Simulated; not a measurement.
## Calculated with an electronic-structure code: CaH2, relaxation

The command:

```bash
dft run input.yaml --threads 2 --pin off --max-ram 3584MiB --backend cpu --events-out ev --progress --plain --runs-dir out
```

The input file (plane waves):

```yaml
crystal:
  lattice:
    - [5.99575114, 0.0, 0.0]
    - [0.0, 3.61798023, 0.0]
    - [0.0, 0.0, 6.86353608]
  atoms:
    - { symbol: Ca, position: [0.26043, 0.25, 0.39014] }
    - { symbol: Ca, position: [0.23957, 0.75, 0.89014] }
    - { symbol: Ca, position: [0.76043, 0.25, 0.10986] }
    - { symbol: Ca, position: [0.73957, 0.75, 0.60986] }
    - { symbol: H, position: [0.138, 0.25, 0.072] }
    - { symbol: H, position: [0.362, 0.75, 0.572] }
    - { symbol: H, position: [0.638, 0.25, 0.428] }
    - { symbol: H, position: [0.862, 0.75, 0.928] }
    - { symbol: H, position: [0.029, 0.25, 0.672] }
    - { symbol: H, position: [0.471, 0.75, 0.172] }
    - { symbol: H, position: [0.529, 0.25, 0.828] }
    - { symbol: H, position: [0.971, 0.75, 0.328] }
  symmetry: { tolerance: 0.0003 }
kpoints:
  mp_grid: { grid: [4, 6, 4], shift: [0, 0, 0] }
magnetization:
  spin_polarized: false
scf:
  occupations: { method: fermi_dirac, width: 0.022 }
  lower_state_search: "off"
hamiltonian:
  pseudopotentials: { kind: paw }
  xc: r2scan
basis:
  ecutwfc: 500
  fft_grid_basis: typed
relax:
  max_steps: 60
  cell: { p_target: 0.0 }
  f_tol: 0.03
output:
  forces: true
  stress: true
  eigenvalues: true
  bader: true
  populations: true
  elf: true
  write_potential: true
  volumetric_format: npy
  dos:
    e_range: [-12, 8]
    de: 0.05
    projected: { site_lists: { Ca: [Ca], H: [H] } }
checkpoint:
  read: saved_state
```

Origin of the cell: a database entry, scaled a little.

The saved state is a converged single point of the same cell.

Steps («new basis» is an SCF on plane waves selected anew at the same cell):

```json
{"step": "1", "ΔF (meV/atom)": "0.0", "max force component (eV/Å)": "0.086", "P (GPa)": "-2.19", "volume (Å³)": "148.89", "SCF iterations": "5", "step was": "accepted"}
{"step": "2", "ΔF (meV/atom)": "0.0", "max force component (eV/Å)": "0.126", "P (GPa)": "2.49", "volume (Å³)": "135.28", "SCF iterations": "6", "step was": "rejected"}
{"step": "3", "ΔF (meV/atom)": "-5.0", "max force component (eV/Å)": "0.049", "P (GPa)": "-0.35", "volume (Å³)": "142.51", "SCF iterations": "9", "step was": "accepted"}
{"step": "4", "ΔF (meV/atom)": "-5.1", "max force component (eV/Å)": "0.071", "P (GPa)": "-0.03", "volume (Å³)": "141.63", "SCF iterations": "5", "step was": "accepted"}
{"step": "5", "ΔF (meV/atom)": "-5.3", "max force component (eV/Å)": "0.002", "P (GPa)": "0.00", "volume (Å³)": "141.50", "SCF iterations": "5", "step was": "accepted"}
{"step": "6", "ΔF (meV/atom)": "-5.2", "max force component (eV/Å)": "0.002", "P (GPa)": "-0.01", "volume (Å³)": "141.50", "SCF iterations": "5", "step was": "new basis"}
```

Step 1, with forces in eV/Å:

```xyz
12
Lattice="5.996 0.000 0.000 0.000 3.618 0.000 0.000 0.000 6.864" Properties=species:S:1:pos:R:3:forces:R:3 pbc="T T T" step=1
Ca    1.561    0.904    2.678    0.001    0.000   -0.025
Ca    1.436    2.713    6.110   -0.001    0.000   -0.025
Ca    4.559    0.904    0.754    0.001    0.000    0.025
Ca    4.434    2.713    4.186   -0.001    0.000    0.025
H     0.827    0.904    0.494    0.086    0.000    0.016
H     2.170    2.713    3.926   -0.086    0.000    0.016
H     3.825    0.904    2.938    0.086    0.000   -0.016
H     5.168    2.713    6.369   -0.086    0.000   -0.016
H     0.174    0.904    4.612   -0.028    0.000    0.021
H     2.824    2.713    1.181    0.028    0.000    0.021
H     3.172    0.904    5.683   -0.028    0.000   -0.021
H     5.822    2.713    2.251    0.028    0.000   -0.021
```

Step 3, with forces in eV/Å:

```xyz
12
Lattice="5.901 0.000 0.000 0.000 3.566 0.000 0.000 0.000 6.773" Properties=species:S:1:pos:R:3:forces:R:3 pbc="T T T" step=3
Ca    1.529    0.891    2.636    0.049    0.000   -0.005
Ca    1.421    2.674    6.023   -0.049    0.000   -0.005
Ca    4.480    0.891    0.750    0.049    0.000    0.005
Ca    4.372    2.674    4.136   -0.049    0.000    0.005
H     0.841    0.891    0.487    0.025    0.000    0.007
H     2.110    2.674    3.873   -0.025    0.000    0.007
H     3.791    0.891    2.900    0.025    0.000   -0.007
H     5.060    2.674    6.286   -0.025    0.000   -0.007
H     0.161    0.891    4.576   -0.008    0.000   -0.001
H     2.790    2.674    1.189    0.008    0.000   -0.001
H     3.111    0.891    5.583   -0.008    0.000    0.001
H     5.741    2.674    2.197    0.008    0.000    0.001
```

Step 4, with forces in eV/Å:

```xyz
12
Lattice="5.896 0.000 0.000 0.000 3.555 0.000 0.000 0.000 6.757" Properties=species:S:1:pos:R:3:forces:R:3 pbc="T T T" step=4
Ca    1.552    0.889    2.626   -0.071    0.000   -0.002
Ca    1.396    2.666    6.005    0.071    0.000   -0.002
Ca    4.500    0.889    0.752   -0.071    0.000    0.002
Ca    4.344    2.666    4.131    0.071    0.000    0.002
H     0.856    0.889    0.489   -0.008    0.000   -0.004
H     2.093    2.666    3.868    0.008    0.000   -0.004
H     3.804    0.889    2.889   -0.008    0.000    0.004
H     5.041    2.666    6.268    0.008    0.000    0.004
H     0.149    0.889    4.571    0.007    0.000   -0.001
H     2.799    2.666    1.193   -0.007    0.000   -0.001
H     3.097    0.889    5.564    0.007    0.000    0.001
H     5.747    2.666    2.186   -0.007    0.000    0.001
```

Step 6, with forces in eV/Å:

```xyz
12
Lattice="5.889 0.000 0.000 0.000 3.555 0.000 0.000 0.000 6.759" Properties=species:S:1:pos:R:3:forces:R:3 pbc="T T T" step=6
Ca    1.537    0.889    2.628   -0.001    0.000    0.002
Ca    1.408    2.666    6.008    0.001    0.000    0.002
Ca    4.481    0.889    0.752   -0.001    0.000   -0.002
Ca    4.353    2.666    4.131    0.001    0.000   -0.002
H     0.850    0.889    0.487    0.000    0.000    0.000
H     2.095    2.666    3.867    0.000    0.000    0.000
H     3.794    0.889    2.892    0.000    0.000    0.000
H     5.040    2.666    6.272    0.000    0.000    0.000
H     0.155    0.889    4.571    0.000    0.000   -0.001
H     2.790    2.666    1.191    0.000    0.000   -0.001
H     3.099    0.889    5.568    0.000    0.000    0.001
H     5.735    2.666    2.188    0.000    0.000    0.001
```

```yaml
Free_energy_lowered_by: 5.2 meV/atom
Volume_change: -4.96 %
Final_pressure: -0.01 GPa
Relaxation_steps_listed: 6
Formation_energy_elements_under_the_same_functional_gases_as_molecules_uncorrected: -0.672 eV/atom
```

Caveats: the relaxation held the start's symmetry, so the end may be a saddle point.

Time: 55 s on 2 threads of AMD EPYC 9R14 (Zen 4), on a shared host, peak memory 0.86 GiB, from a saved density.
